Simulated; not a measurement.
I need a comparison of magnetic orders of EuP, space group Fm-3m. Use the Python package of the program (0.2.0). Level of theory (first run): LDA, PAW, cutoff 435 eV, 4×4×4 k-points, Fermi-Dirac smearing of 0.3 eV, collinear spin.

```cif
data_structure
_symmetry_space_group_name_H-M 'P 1'
_symmetry_Int_Tables_number 1
_cell_length_a 4.1833
_cell_length_b 4.1833
_cell_length_c 4.1833
_cell_angle_alpha 60.000
_cell_angle_beta 60.000
_cell_angle_gamma 60.000
_cell_volume 51.77
loop_
_atom_site_label
_atom_site_type_symbol
_atom_site_fract_x
_atom_site_fract_y
_atom_site_fract_z
_atom_site_occupancy
Eu1 Eu 0.00000 0.00000 0.00000 1
P1 P 0.50000 0.50000 0.50000 1
```

Script `orders.py`:
```python
"""Ferro, antiferro and non-magnetic states of EuP."""

import dft as az
import numpy as np


def count_gap(report):
    # lowest empty less highest filled band, counting bands; zero where they overlap
    return max(report.get("gap_by_band_count_ev") or 0.0, 0.0)

CELL = [
    (0.0, 2.95807334, 2.95807334),
    (2.95807334, 0.0, 2.95807334),
    (5.91614668, 5.91614668, 0.0),
]
ATOMS = [
    ("Eu", (0.0, 0.0, 0.0)),
    ("P", (0.5, 0.5, 0.25)),
    ("Eu", (0.0, 0.0, 0.5)),
    ("P", (0.5, 0.5, 0.75)),
]


def build(moments):
    crystal = az.Crystal(lattice=az.Lattice.of(CELL))
    for (symbol, position), moment in zip(ATOMS, moments):
        crystal = crystal.atom(symbol, position, moment=moment or None)
    return crystal


def main() -> None:
    # starting moments in muB, one an atom
    orders = {
        "FM": [7, 0, 7, 0],
        "AFM": [7, 0, -7, 0],
    }

    rows = []
    for label, moments in orders.items():
        calculation = (
            build(moments).calculation()
            .functional("lda")
            .basis(16 * az.Ha)
            .kpoints(4)
            .occupations("Fermi-Dirac", width=0.3)
            .scf(extra_bands=16)
            .spin("collinear")
            .band_table()
        )
        report = calculation.run(threads=1).report
        rows.append((label, report["free_energy_ev"], report["magnetization_mub"], report["absolute_magnetization_mub"], max(abs(m) for m in report["site_moments_mub"]), count_gap(report)))
        print(label, "site moments:", [round(m, 2) for m in report["site_moments_mub"]])

    lowest = min(row[1] for row in rows)
    rows = [(row[0], 1000 * (row[1] - lowest) / 2, *row[2:]) for row in sorted(rows, key=lambda row: row[1])]
    print("         order  meV/magnetic atom         net muB    absolute muB  largest site muB  gap by band count eV")
    for row in rows:
        print(f"{str(row[0]):>14s}  {row[1]:17.2f}  {row[2]:14.3f}  {row[3]:14.3f}  {row[4]:16.3f}  {row[5]:20.3f}")
    print("lowest of these starts:", rows[0][0])


if __name__ == "__main__":
    main()
```

```console
$ python orders.py
FM site moments: [6.38, -0.11, 6.38, -0.11]
AFM site moments: [6.4, -0.0, -6.4, -0.0]
         order  meV/magnetic atom         net muB    absolute muB  largest site muB  gap by band count eV
           AFM               0.00           0.000          13.201             6.403                 0.000
            FM               2.01          12.758          13.228             6.379                 0.000
lowest of these starts: AFM
```

In order of energy: antiferro- or ferrimagnetic (+0.0 meV an atom, largest site moment 6.40 μB) and ferromagnetic (+1.0 meV an atom, largest site moment 6.38 μB). These are the states reached from the starts typed.

Notes:
- The settings weren't tested for convergence.
- Open f shells: without a Hubbard U, without spin-orbit coupling; the state reached hangs on the start and needn't be the lowest.
- The mesh is modest for a metal, so energies can be off by several to tens of meV an atom and pressures by half a GPa or more; differences at equal mesh fare better.
- The smearing is wide enough that free energy and stress hold a thermal part of the electrons.
- A gap by band count of zero or less means overlapping bands, a metal.
- The structure comes from a database of computed cells and needn't be a stable or known phase.
- Gaps and levels are Kohn-Sham values on a finite set of k-points, without spin-orbit coupling.
- Each row is the state reached from that start at the given structure, not necessarily the lowest of its order; other orders weren't tried.
- Timing: 20 s on 1 thread of Arm Neoverse V2, on a shared host, peak memory 0.52 GiB.
